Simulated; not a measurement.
# Relaxing AuCu3-type YbSn3

**What was measured.** From “Orientation mapping of YbSn3 single crystals based on Bragg-dip analysis using a delay-line superconducting sensor”, 2023, arxiv:2308.04812, for a bulk crystal of YbSn3: lattice constant a 4.68 Å.

The computed numbers are results of r²SCAN, scalar-relativistic (no spin polarisation) in a plane-wave PAW code at 500 eV, 8×8×8 k-mesh, Gaussian smearing of 0.05 eV; PAW files: the program's generated set soft_2.

The compound is reported in the structure type of the start.

The start:

```
Yb Sn
1.0
     4.69856    0.00000    0.00000
     0.00000    4.69856    0.00000
     0.00000    0.00000    4.69856
Yb Sn
1 3
Direct
  0.00000 0.00000 0.00000
  0.00000 0.50000 0.50000
  0.50000 0.50000 0.00000
  0.50000 0.00000 0.50000
```

The steps in volume:

```csv
run,level,k-mesh,kind,V (Å³/atom),P (GPa),E − E(final) (meV/atom),gap on the mesh (eV)
1,"PBE, 420 eV",4×4×4,fixed cell,25.93,0.7,–,metal
2,"PBE, 420 eV",4×4×4,fixed cell,26.06,0.6,–,metal
3,"PBE, 420 eV",4×4×4,fixed cell,26.52,-0.2,–,metal
4,r²SCAN,8×8×8,fixed cell,26.52,-1.6,4.4,metal
5,r²SCAN,8×8×8,fixed cell,26.22,-1.1,1.9,metal
6,r²SCAN,8×8×8,fixed cell,25.68,0.0,0.0,metal
```

Cell and atoms are those of this level's equilibrium.

The final structure (symmetry read at 0.01 Å). It takes space group Pm-3m (No. 221, cubic). Conventional cell: a = 4.683 Å, b = 4.683 Å, c = 4.683 Å, α = 90.00°, β = 90.00°, γ = 90.00°. Yb (site symmetry m-3m) has 12 Sn at 3.31 Å as nearest neighbours. Sn (site symmetry 4/mmm) is surrounded by 4 Yb at 3.31 Å and 8 Sn at 3.31 Å. (Neighbours are counted to 15 % beyond the shortest distance.)

```csv
atom,site,symmetry,x,y,z
Yb,1a,m-3m,0.0000,0.0000,0.0000
Sn,3c,4/mm.m,0.0000,0.5000,0.5000
```

- At the final geometry the gap, band path included, is zero (metallic).
- The equation of state gives B0 = 55 GPa and B0′ = 4.6.
- Against the elements' standard states, run alike and uncorrected, the formation energy is -0.51 eV/atom.
- The runs in the table took roughly 1.9 core-minutes.

**Against experiment.** Against the measured lattice constant a of YbSn3, 4.68 Å (quoted in “Orientation mapping of YbSn3 single crystals based on Bragg-dip analysis using a delay-line superconducting sensor”, 2023, arxiv:2308.04812), the calculated 4.683 Å is off by +0.1 %. The calculation is for a static lattice, without zero-point motion or thermal expansion.

Without a U the 4f levels of Yb lie too near the Fermi level, so their share of the states there, and what hangs on it, is overstated. No spin–orbit coupling, a notable omission for heavy elements. Spin polarisation wasn't allowed in this run, so with an open shell this may not be the ground state.
